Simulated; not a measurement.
All numbers below come from DFT PBEsol, scalar-relativistic, plane waves, PAW.

Plane waves to 420 eV, a k mesh through Γ of 12×12×14 on the computed 4-atom cell and Gaussian smearing (0.10 eV); no spin polarisation.

```
CELL_PARAMETERS angstrom
3.17664 -0.01479 -0.08235
-0.12292 1.64176 4.43261
-0.10720 -1.42108 4.34864
ATOMIC_POSITIONS crystal
Ti 0.00855 0.08874 0.11812
Nb 0.51412 0.88653 0.84911
B 0.48764 0.54697 0.62823
B 0.98969 0.47776 0.40454
```

**Question.** Is this geometry at equilibrium? Which atom feels the largest force?

**Answer.** It isn't. Atom 1 (Ti) feels (-0.25, -0.05, 6.74) eV/Å, 6.741 eV/Å in size.

**Question.** Give all forces and the stress.

**Answer.**
```json
{"atom": "Ti1", "Fx": "-0.251", "Fy": "-0.048", "Fz": "6.736"}
{"atom": "Nb2", "Fx": "-1.353", "Fy": "0.516", "Fz": "-3.543"}
{"atom": "B3", "Fx": "0.492", "Fy": "1.674", "Fz": "-1.694"}
{"atom": "B4", "Fx": "1.112", "Fy": "-2.143", "Fz": "-1.499"}
```
Stress (GPa, compression positive):
```
11.91  2.39  7.05
 2.39 41.46 -0.54
 7.05 -0.54 15.79
```

Time and hardware: the PBEsol single point behind this (4 atoms in its input) needed 2.2 min of wall time on one thread (processor not recorded). Launch command: `dft run input.yaml --threads 1 --pin off --max-ram 1331MiB --backend cpu --events-out ev --progress --plain --runs-dir out`. The program was a development build.
